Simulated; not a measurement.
# Ti: the effect of target pressure

The system is Ti.

```xyz
1
Lattice="-1.6410 1.6410 1.6410 1.6410 -1.6410 1.6410 1.6410 1.6410 -1.6410" Properties=species:S:1:pos:R:3 pbc="T T T"
Ti    0.0000    0.0000    0.0000
```

This isn't the form of Ti at room conditions, which is hcp.

Alike in all runs:

- Program: an electronic-structure code
- Task: relaxation of cell and atoms
- Functional: PBEsol
- Potentials or basis: built-in PAW
- Cutoff: 420 eV (not typed: the program's choice for these potentials)
- k mesh: 11 × 11 × 11
- Occupations: fermi-dirac, width 0.05 eV
- Spin: no spin polarisation

Each run relaxes the cell or the atoms first.

| target pressure | relaxed volume (Å³/atom) |
| --- | --- |
| 0 GPa | 16.52 |
| 2 GPa | 16.24 |
| 5 GPa | 15.86 |
| 10 GPa | 15.29 |
| 20 GPa | 14.36 |
| 30 GPa | ? |

Task: What does the run with target pressure 30 GPa give?

Result: Relaxed volume 13.59 Å³/atom.

Worked out: In Murnaghan's law V^(-B') rises as a straight line in P. The other rows fit best with B' = 2.9, V0 = 16.52 Å³/atom and B0 = 116 GPa, which gives 13.61 Å³/atom at 30 GPa, against the run's 13.59.

Caveats: the plane-wave basis is chosen anew once the cell has moved, so the energies of steps on either side of that aren't comparable; the PAW data sets come from PBE, with cores solved anew for the run's functional, which leaves a small shift of forces and pressure; the volume moved by over 15 % (some runs).

Timing: 6 timed runs behind this (PBEsol cell relaxation) needed 1.9 to 2.2 s of wall time each (median 2 s), on 2 threads of Intel Xeon Platinum 8488C (Sapphire Rapids). Launch command: `dft run input.yaml --threads 2 --pin off --max-ram 5632MiB --backend cpu --events-out ev --progress --plain --runs-dir out`. The hosts were shared, and the program was a development build.
